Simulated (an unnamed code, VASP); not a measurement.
**CoH in VASP and in the unnamed code**

The input INCAR:

```
ALGO = Normal
EDIFF = 1E-6
EDIFFG = -0.04
ENCUT = 600
GGA = PE
IBRION = 2
ISIF = 3
ISMEAR = 0
ISPIN = 2
LASPH = T
LCHARG = F
LMAXMIX = 4
LORBIT = 11
LREAL = F
LWAVE = F
MAGMOM = 1.3 0
NELM = 150
NSW = 60
PREC = Accurate
SIGMA = 0.1
```

The input KPOINTS:

```
k-points
0
Gamma
  8 8 8
```

The input POSCAR:

```
CoH
1.0
    0.0000000000      1.8429620000      1.8429620000
    1.8429620000      0.0000000000      1.8429620000
    1.8429620000      1.8429620000      0.0000000000
Co H
1 1
Direct
    0.0000000000      0.0000000000      0.0000000000
    0.5000000000      0.5000000000      0.5000000000
```

Input for the unnamed code:

```yaml
crystal:
  lattice:
    - [0.0, 1.842962, 1.842962]
    - [1.842962, 0.0, 1.842962]
    - [1.842962, 1.842962, 0.0]
  atoms:
    - { symbol: Co, position: [0.0, 0.0, 0.0], spin: 1.3 }
    - { symbol: H, position: [0.5, 0.5, 0.5] }
basis:
  ecutwfc: 420
kpoints:
  mp_grid: { grid: [8, 8, 8] }
hamiltonian:
  xc: pbe
scf:
  occupations: { method: gaussian, width: 0.1 }
output:
  forces: true
  stress: true
  eigenvalues: true
  populations: true
magnetization:
  spin_polarized: true
relax:
  adjacent_minimum: "off"
  f_tol: 0.04
  max_steps: 40
  cell: { stress_tol: 0.4 }
```

The cell comes from a database or a generator and needn't be the stable form of this composition.

Alike in both runs: task relaxation of cell and atoms; functional PBE; k mesh 8 × 8 × 8; occupations gaussian, width 0.1 eV; collinear spin.

|  | VASP | unnamed code |
| --- | --- | --- |
| version | VASP 6.6.1 | unnamed code |
| potentials or method | VASP PAW PBE potentials, release 64 (Co, H) | scalar-relativistic, plane waves, PAW |
| plane-wave cutoff (eV) | 600 | 420 |
| valence electrons in the cell | 10 | 18 |

|  | VASP | unnamed code | unnamed code less VASP |
| --- | --- | --- | --- |
| gap on the k mesh at the Fermi level, each at its own relaxed structure (eV) | none | none | - |
| net moment per atom (μB) | 0.60 | 0.61 | +0.006 |
| size of the moment on the site where the two differ most (μB) | 1.24 | 1.21 | -0.031 |
| relaxed volume (Å³/atom) | 6.36 | 6.36 | -0.007 |
| relaxed cell length with the largest relative difference (Å) | 2.620 | 2.620 | -0.0009 |

Site moments also hang on the region over which each program counts them. A gap of «none» marks a metal or a gap that the smearing closes. The two sets of potentials don't hold the same shells in valence.

Caveats: the k mesh is coarse (spacing up to 0.37 Å⁻¹), so the values aren't converged.
